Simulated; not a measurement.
**How far is PAW off for NbRu?**

```
Nb Ru
1.0
     3.00000    0.00000    0.00000
     0.00000    3.00000    0.00000
     0.00000    0.00000    3.38000
Nb Ru
1 1
Direct
  0.00000 0.00000 0.00000
  0.50000 0.50000 0.50000
```

Atoms are numbered in the order listed.

The cell comes from COD entry 1538200, which wasn't checked; take it as a given geometry.

Spin polarisation is left out, and whether a magnetic state lies lower isn't shown here.

Methods: DFT, r2SCAN, PAW with the program's default frozen-core files, scalar-relativistic; DFT, r2SCAN, all-electron LAPW, scalar-relativistic.

For PAW: a Γ-centred 11×11×10 k mesh, Fermi–Dirac smearing of 0.08 eV, cutoff 500 eV, no spin polarisation; the PAW files were made with PBE, and the program remakes their frozen cores for this functional. LAPW targets a basis error of 1 meV/atom. The runs share mesh, smearing and spin set-up. Plane-wave (PAW) pressures include the program's estimate of the Pulay term.

Stress and pressure are positive in compression.

Levels count from the Fermi level.

| quantity | PAW | LAPW |
| --- | --- | --- |
| pressure (GPa) | 9.92 | 9.93 |
| stress xx (GPa) | 10.43 | 10.45 |
| stress zz (GPa) | 8.91 | 8.89 |
| highest filled level at M (eV) | -4.964 | -4.962 |
| lowest empty level at M (eV) | 0.626 | 0.625 |
| highest filled level at R (eV) | -0.904 | -0.903 |
| lowest empty level at R (eV) | 0.831 | 0.833 |
| highest filled level at Γ (eV) | -1.487 | -1.485 |
| lowest empty level at Γ (eV) | 0.299 | 0.301 |

PAW's pressure differs from the LAPW value by about 0.01 GPa or less.

Timing: of two timed runs behind this (inputs of 2 atoms), the shorter took 15 s of wall time and the longer 52 s, on one thread (processor not recorded). The program was a development build.
